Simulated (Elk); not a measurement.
Runs of Elk 11.2.3 (patched build) on GaP. Symmetry: F-43m, No. 216, cubic system. Conventional cell: a = 5.451 Å, b = 5.451 Å, c = 5.451 Å, α = 90.00°, β = 90.00°, γ = 90.00°. Around Ga (site symmetry -43m) lie 4 P at 2.36 Å. P (site symmetry -43m) is surrounded by 4 Ga at 2.36 Å. 

| task | level | potentials or basis | k mesh | muffin-tin radii | gmaxvr | lmaxapw | nxlo | lorbcnd | rgkmax | V0 of scaled cells (Å³/atom) | B0 (GPa) |
| --- | --- | --- | --- | --- | --- | --- | --- | --- | --- | --- | --- |
| equation of state | revPBE+D4 | APW+lo converged | 6 × 6 × 6 | Ga 2.17, P 1.99 bohr | 20 | 10 | 2 | yes | 10 | 19.74 | (a) |
| equation of state | revPBE | APW+lo converged | 6 × 6 × 6 | Ga 2.17, P 1.99 bohr | 20 | 10 | 2 | yes | 10 | 21.27 | 73 |
| equation of state | revPBE+D3 | APW+lo converged | 6 × 6 × 6 | Ga 2.17, P 1.99 bohr | 20 | 10 | 2 | yes | 10 | (b) | 81 |
| equation of state | revPBE+D3(BJ) | APW+lo converged | 6 × 6 × 6 | Ga 2.17, P 1.99 bohr | 20 | 10 | 2 | yes | 10 | 19.91 | 87 |

Alike in all rows: no spin polarisation; cell as given; smearing fermi-dirac 0.05 eV.

Problem. Estimate the missing entries.

Solution. (a) 89; (b) 20.45.

Runs at the PBE level aren't shown here.

Timing: the revPBE+D4 equation of state behind this (2 atoms in its input) needed 10 min on 4 threads of Arm Neoverse N1. The host was shared with other jobs.
